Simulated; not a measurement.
Debugging a calculation of FePt3

Someone meant to compute FePt3 with PBE, plane waves and PAW and wrote this input.

```yaml
crystal:
  lattice:
    - [3.864, 0.0, 0.0]
    - [0.0, 3.864, 0.0]
    - [0.0, 0.0, 3.864]
  atoms:
    - { symbol: Fe, position: [0.0, 0.0, 0.0], spin: 3.6 }
    - { symbol: Pt, position: [0.0, 0.5, 0.5], spin: 0.42 }
    - { symbol: Pt, position: [0.5, 0.0, 0.5], spin: 0.42 }
    - { symbol: Pt, position: [0.5, 0.5, 0.0], spin: 0.42 }
basis:
  ecutwfc: 420
kpoints:
  mp_grid: { grid: [12, 12, 12] }
hamiltonian:
  xc: pbe
scf:
  occupations: { method: gaussian, width: 0.1 }
  max_iter: 1
output:
  forces: true
  stress: true
  eigenvalues: true
  populations: true
magnetization:
  spin_polarized: true
```

Command:

```bash
dft run input.yaml --threads 1 --pin off --max-ram 2560MiB --backend cpu --events-out ev --progress --plain --runs-dir out
```

From the log (HF is the Harris–Foulkes energy, dr2 the density residual in eV):

```text
Pseudopotential: Fe, paw, valence charge 16, recommended cutoff 420 eV (normal)
Pseudopotential: Pt, paw, valence charge 18, recommended cutoff 420 eV (normal)
Crystal: 4 atoms, lattice volume = 57.691 Å³
Basis set: ecut = 420 eV, 1141 PW (Γ), exchange–correlation on 54×54×54 points (8 copies of the dense FFT grid, shifted against one another)
Bands: 45, of which v1, the nominal top of the filled ones, is band 35 counted from 1 (34 counted from 0)
Symmetry: 48 space group operations
Space group: Pm-3m (ITA 221), of the structure as read, at distance tolerance 3.9e-5 Å
k-points: 84 of 1728
Initial density: superposition of atomic densities
Starting moments: Σ|m| = 4.86 μB on 4 of 4 sites
SCF iter   1: HF=-42050.552642 eV  Δρ=4.50e-2 (↑3.71e-2 ↓4.50e-2) dr2=3.90e0  dr2_m=3.81e-2  M=4.344 μB ∫|m|=4.389 μB
spin=Collinear: Kerker preconditioning applied to the charge; magnetization (m = ρ↑ − ρ↓) channel mixes plain (no charge-response kernel on spin).
Error: did not converge after 1 iterations: dr2 = 3.90e0 (threshold 1.00e-7), under the density mixer `msr1`, which `scf.mixing.algorithm: auto` chose by the deck's other keys (type `scf.mixing.algorithm: msr1` to keep it); raise `scf.max_iter`, which need not help a stalled SCF …
```

**Question.** What is the cause?
A. Lattice vectors in bohr read as angstrom
B. A functional's name that the program doesn't know
C. Too few SCF iterations allowed
D. No spin polarisation on a magnet
E. Spin-orbit coupling without non-collinear spin

**Answer.** C. The limit came before the density residual met its threshold. The cure is a higher or no limit.

Mended input, as a difference (which also takes the starting moments of the reference run):

```diff
 crystal:
   atoms:
-    - { symbol: Fe, position: [0.0, 0.0, 0.0], spin: 3.6 }
-    - { symbol: Pt, position: [0.0, 0.5, 0.5], spin: 0.42 }
-    - { symbol: Pt, position: [0.5, 0.0, 0.5], spin: 0.42 }
-    - { symbol: Pt, position: [0.5, 0.5, 0.0], spin: 0.42 }
+    - { symbol: Fe, position: [0.0, 0.0, 0.0], spin: 3.64 }
+    - { symbol: Pt, position: [0.0, 0.5, 0.5], spin: 0.47 }
+    - { symbol: Pt, position: [0.5, 0.0, 0.5], spin: 0.47 }
+    - { symbol: Pt, position: [0.5, 0.5, 0.0], spin: 0.47 }
 scf:
-  max_iter: 1
```

Result of the mended run: no gap, a pressure of 9.20 GPa.

The mended run took 36 s on 1 thread of Intel(R) Xeon(R) Processor @ 2.70GHz (shared host), peak memory 0.61 GiB.